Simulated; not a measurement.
Input of a run:

input.yaml

```yaml
crystal:
  lattice:
    - [0.0, 2.179, 2.179]
    - [2.179, 0.0, 2.179]
    - [2.179, 2.179, 0.0]
  atoms:
    - { symbol: Si, position: [0.0, 0.0, 0.0] }
    - { symbol: C, position: [0.75, 0.75, 0.75] }
hamiltonian:
  xc: pbe
  pseudopotentials: { kind: paw }
kpoints:
  mp_grid: { grid: [10, 10, 10] }
scf:
  occupations: { method: gaussian, width: 0.028 }
output:
  forces: true
  stress: true
  eigenvalues: true
```

Potentials or basis: built-in PAW.

Run with:

```console
$ dft run input.yaml --threads 2 --pin off --max-ram 5632MiB --backend cpu --events-out ev --progress --plain --runs-dir out
```

Question: Estimate the band gap on the k mesh.

Answer: 1.36 eV, indirect (least direct gap 4.55 eV).

Question: Predict the pressure.

Answer: 3.3 GPa.

**The experiment to reproduce.**

“Insight into the structural, elastic and electronic properties of a new orthorhombic 6O-SiC polytype”, 2020, pmc:7200658 quotes, for a bulk crystal of SiC: band gap 2.4 eV (indirect).

Against the measured gap of SiC, 2.4 eV (indirect; quoted in “Insight into the structural, elastic and electronic properties of a new orthorhombic 6O-SiC polytype”, 2020, pmc:7200658), the calculated 1.36 eV is off by -1.04 eV. The value is that of PBE on a finite k mesh, which can miss the band edges, without temperature or zero-point motion. Semilocal functionals fall short of measured gaps as a rule.

Run time: the PBE single point behind this (2 atoms in its input) took 0.91 s on 2 threads of Intel Xeon at 2.7 GHz, with a peak memory of 0.3 GiB. The host was shared with other jobs. The program was a development build.
